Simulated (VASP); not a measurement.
# BeS: training a machine-learned force field on the fly

BeS, F-43m (no. 216), 32 atoms in the cell. PBE, on-the-fly training of a machine-learned force field; PAW potentials S, Be (PBE set).

Ensemble: NpT.

## Input

INCAR.step1:
```
ALGO = Normal
EDIFF = 1E-5
ENCUT = 340
GGA = PE
IBRION = 0
ISIF = 3
ISMEAR = 0
ISYM = 0
KPAR = 4
LANGEVIN_GAMMA = 10 10
LANGEVIN_GAMMA_L = 10
LASPH = T
LCHARG = F
LREAL = Auto
LWAVE = F
MDALGO = 3
ML_LMLFF = T
ML_MODE = train
NCORE = 2
NELM = 60
NSW = 4000
PMASS = 100
POTIM = 1.0
PREC = Normal
RANDOM_SEED = 358203 0 0
SIGMA = 0.05
TEBEG = 210
TEEND = 910
```

INCAR.step2:
```
ALGO = Normal
EDIFF = 1E-5
ENCUT = 340
GGA = PE
ISMEAR = 0
ISYM = 0
KPAR = 4
LASPH = T
LCHARG = F
LREAL = Auto
LWAVE = F
ML_LMLFF = T
ML_MODE = refit
NCORE = 2
NELM = 60
PREC = Normal
SIGMA = 0.05
```

KPOINTS:
```
k-points
0
Monkhorst-Pack
  2 2 2
```

POSCAR:
```
BeS
1.0
    0.0000000000      4.8500000000      4.8500000000
    4.8500000000      0.0000000000      4.8500000000
    9.7000000000      9.7000000000      0.0000000000
S Be
16 16
Direct
    0.3750000000      0.3750000000      0.1875000000
    0.3750000000      0.3750000000      0.4375000000
    0.3750000000      0.3750000000      0.6875000000
    0.3750000000      0.3750000000      0.9375000000
    0.3750000000      0.8750000000      0.1875000000
    0.3750000000      0.8750000000      0.4375000000
    0.3750000000      0.8750000000      0.6875000000
    0.3750000000      0.8750000000      0.9375000000
    0.8750000000      0.3750000000      0.1875000000
    0.8750000000      0.3750000000      0.4375000000
    0.8750000000      0.3750000000      0.6875000000
    0.8750000000      0.3750000000      0.9375000000
    0.8750000000      0.8750000000      0.1875000000
    0.8750000000      0.8750000000      0.4375000000
    0.8750000000      0.8750000000      0.6875000000
    0.8750000000      0.8750000000      0.9375000000
    0.0000000000      0.0000000000      0.0000000000
    0.0000000000      0.0000000000      0.2500000000
    0.0000000000      0.0000000000      0.5000000000
    0.0000000000      0.0000000000      0.7500000000
    0.0000000000      0.5000000000      0.0000000000
    0.0000000000      0.5000000000      0.2500000000
    0.0000000000      0.5000000000      0.5000000000
    0.0000000000      0.5000000000      0.7500000000
    0.5000000000      0.0000000000      0.0000000000
    0.5000000000      0.0000000000      0.2500000000
    0.5000000000      0.0000000000      0.5000000000
    0.5000000000      0.0000000000      0.7500000000
    0.5000000000      0.5000000000      0.0000000000
    0.5000000000      0.5000000000      0.2500000000
    0.5000000000      0.5000000000      0.5000000000
    0.5000000000      0.5000000000      0.7500000000
```

Commands (each step's output is kept before the next begins):
```
cat potpaw_PBE.64/S/POTCAR potpaw_PBE.64/Be/POTCAR > POTCAR
cp INCAR.step1 INCAR
mpirun -np 8 vasp_std > vasp.out
cp ML_ABN ../ML_AB1
cp ML_FFN ../ML_FFB
cp ML_ABN ML_AB
cp INCAR.step2 INCAR
mpirun -np 8 vasp_std > vasp.out
cp ML_FFN ../ML_FF
```

## Result

- Force error on the training data (eV/Å): 0.0101
- Energy error on the training data (eV/atom): 0.00016
- Steps with first-principles forces: 30
- Steps in all: 4000

Stages of the training:

| From (K) | To (K) | Steps | With first-principles forces | Force error (eV/Å) |
|---|---|---|---|---|
| 210 | 910 | 4000 | 30 | 0.0111 |

The force field was trained in 4000 steps, 30 of them with a first-principles calculation.

VASP 6.6.1 took 393 s on 8 cores (AMD EPYC 9R45 (Zen 5)), a shared host.
